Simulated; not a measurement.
**ZnS: a single-point run**

Wanted: a converged single-point run for ZnS, and a check of what comes out. The structure is shown as the input types it.

Program: an electronic-structure code. Level of theory: DFT, PBEsol, PAW with the program's default frozen-core files, scalar-relativistic; levels and slopes on a fine mesh, independent-particle optical spectra. These are calculated values, not measurements.

**1. The system as given**

The structure is hexagonal, space group P6_3mc (No. 186). The conventional cell has a = 3.782 Å, b = 3.782 Å, c = 6.209 Å, α = 90.00°, β = 90.00°, γ = 120.00°. Zn (site symmetry 3m) has 4 S at 2.32 Å as nearest neighbours. S (site symmetry 3m) has 4 Zn at 2.32 Å as nearest neighbours.

Structure file:

```
CELL_PARAMETERS angstrom
3.78158 0.00000 0.00000
-1.89079 3.27494 0.00000
0.00000 0.00000 6.20896
ATOMIC_POSITIONS crystal
Zn 0.33333 0.66667 0.00544
Zn 0.66667 0.33333 0.50544
S 0.33333 0.66667 0.37956
S 0.66667 0.33333 0.87956
```

**2. The calculation**

The input, input.yaml:

```yaml
crystal:
  lattice:
    - [3.78157810288, 0.0, 0.0]
    - [-1.89078905144, 3.27494270349, 0.0]
    - [0.0, 0.0, 6.20896101911]
  atoms:
    - { symbol: Zn, position: [0.333333333333, 0.666666666667, 0.00544236376] }
    - { symbol: Zn, position: [0.666666666667, 0.333333333333, 0.50544236376] }
    - { symbol: S, position: [0.333333333333, 0.666666666667, 0.37955763624] }
    - { symbol: S, position: [0.666666666667, 0.333333333333, 0.87955763624] }
kpoints:
  mp_grid: { grid: [8, 8, 4] }
scf:
  occupations: { method: fixed }
  max_iter: 1
hamiltonian:
  xc: pbesol
  pseudopotentials: { kind: paw }
output:
  forces: true
  stress: true
  eigenvalues: true
  eigenstates:
    nscf_kmesh: { grid: [10, 10, 6] }
    de_dk: true
    e_range: [-9, 12.15412799776]
  optics:
    e_range: [0, 30]
    de: 0.2
    sigma: 0.1
    bands: { spectra_wanted_up_to: 30 }
    nscf_kmesh: { grid: [10, 10, 6] }
checkpoint:
  write: ck
  write_wavefunctions: false
```

Started as:

```console
dft run input.yaml --threads 2 --pin off --max-ram 6144MiB --backend cpu --events-out ev --progress --plain --runs-dir out
```

Q: Will this input give a usable result? If not, why, and what should change?

No self-consistency after 1 cycle. The density residual dr2 stood at 0.0268 eV (threshold 1.0e-11). Its last energy is not a result.

The suspect setting: scf.max_iter is 1. The run was allowed too few self-consistency cycles to reach its threshold.

Fix: delete scf.max_iter (the default then holds).

Time and hardware: of two timed runs behind this (inputs of 4 atoms; 1 unconverged or failed), the shorter lasted 1 s of wall time and the longer 2 min, on 2 threads of Intel Xeon Platinum 8488C (Sapphire Rapids). The hosts were shared, so the times are rough. The program was a development build.
